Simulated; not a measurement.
# BaSn2: strain energy, fitted

BaSn2, P-3m1, a = 4.761 Å, c = 5.571 Å. The structure is a COD entry; whether it is the stable form wasn't checked. The program: PBE, PAW, 420 eV, Γ-centred 9×9×6 mesh on 3 atoms, Gaussian smearing 0.01 eV; no spin polarisation. Series: biaxial strain in the a-b plane, c and atoms relaxed; x is the strain in per cent. y is the free energy over the unstrained cell, V0 = 36.453 Å³/atom.

```tsv
x (%)	y (meV/atom)
-6.0	?
-4.0	23.71
-2.0	5.60
0.0	0.00
2.0	5.73
4.0	21.84
6.0	45.22
```

Question: Fit y = c2 x² + c3 x³ to the other rows, turn c2 into a modulus, and predict the missing energy.

Answer: Least squares on the rows shown. y = 1.4015 x² − 0.022716 x³. In eV per unit strain² c2 is 14.02; M is the biaxial modulus (E = M V0 ε²): 14.02 × 160.2 / (36.453) = 62 GPa. With a term in x⁴ added, the coefficient of x² becomes 1.477, 5 % more, which shows how far this figure hangs on the form. At x = -6.0 the fit asked for gives 55.36 meV/atom. The run gave 57.34 meV/atom, so the fit is 1.98 meV/atom too low, 3.5 % of the span of the series, against an rms of 0.45 meV/atom on the fitted rows. The row lies outside the fitted range. With a term in x⁴ added, a fit to the same known rows predicts 51.68 meV/atom, further off still.

Where the gap has closed, the smearing of 0.02 eV or less is narrow for a metal on this mesh.

Wall times with 3 atoms in the input, where recorded: PBE single point, 8.2 s; PBE cell relaxation (6 runs), 41 to 56 s each. They ran on one thread (processor not recorded). The times give a sense of scale, and aren't a controlled comparison. The program was a development build.
